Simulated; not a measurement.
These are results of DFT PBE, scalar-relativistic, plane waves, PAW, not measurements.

Settings: cutoff 420 eV, Γ-centred mesh 12×12×12 on the computed 2-atom cell, Gaussian smearing of 0.05 eV; no spin polarisation.

Structure with the computed forces (eV/Å) in the last three columns:

```xyz
2
Lattice="0.0000 2.7715 2.7715 2.7715 0.0000 2.7715 2.7715 2.7715 0.0000" Properties=species:S:1:pos:R:3:forces:R:3 pbc="T T T" pressure_GPa=3.47
Si   -0.1045    0.1163   -0.1618    0.7110   -0.9130    1.5800
Ge    4.1572    4.1572    4.1572   -0.7110    0.9130   -1.5800
```

Stress tensor (GPa, compression positive):

```
 3.87  5.02 -2.97
 5.02  3.69  2.38
-2.97  2.38  2.86
```

Time and hardware: the PBE single point behind this (2 atoms in its input) took 82 s of wall time on one thread (processor not recorded). The program was a development build.
